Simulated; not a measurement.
Crystal: CuO.

```
Cu O
1.0
     1.99097   -2.15355    0.00000
     1.99097    2.15355    0.00000
     0.00000    0.00000    5.15593
Cu O
2 2
Direct
  0.50000 0.00000 0.00000
  0.00000 0.50000 0.50000
  0.50000 0.50000 0.25000
  0.50000 0.50000 0.75000
```

Measurements of this composition are mostly on another form, of space group No. 15.

```yaml
Program: an electronic-structure code
Task: relaxation of cell and atoms
Functional: PBEsol
Potentials_or_basis: all-electron LAPW, scalar-relativistic
Basis_error_allowed: 0.002 eV/atom
k_mesh: 7 × 7 × 4
Occupations: fermi-dirac, width 0.05 eV
Spin: no spin polarisation
```

At the start: volume 11.05 Å³/atom.

Question: Where does the relaxation end?

Answer: Over 6 steps the energy falls by 9.4 meV/atom and the volume is 10.66 Å³/atom (-3.5 %); space group P4_2/mmc (No. 131, to 0.05 Å).

The path:
| step | energy change (eV) | largest force (eV/Å) | volume (Å³) |
| --- | --- | --- | --- |
| 1 | 0.0000 | 0.0000 | 44.21 |
| 2 | -0.0244 | 0.0000 | 43.41 |
| 3 | -0.0348 | 0.0000 | 42.50 |
| 4 | -0.0373 | 0.0000 | 42.65 |
| 5 | -0.0373 | 0.0000 | 42.65 |
| 6 | -0.0376 | 0.0000 | 42.65 |

Final structure:
```xyz
4
Lattice="2.0392 -2.0526 0.0000 2.0392 2.0526 0.0000 0.0000 0.0000 5.0946" Properties=species:S:1:pos:R:3 pbc="T T T"
Cu    1.0196   -1.0263    0.0000
Cu    1.0196    1.0263    2.5473
O     2.0392    0.0000    1.2736
O     2.0392    0.0000    3.8209
```

Caveat: the k mesh is thin for a metal, which can move the energy by tens of meV per atom; the run has no spin polarisation.

Run time: the PBEsol cell relaxation behind this (4 atoms in its input) took 61 s of wall time on 2 threads of Arm Neoverse V1, with a peak memory of 0.52 GiB. The command was `dft run input.yaml --threads 2 --pin off --max-ram 6144MiB --backend cpu --events-out ev --progress --plain --runs-dir out`. The host was shared with other jobs. The program was a development build.
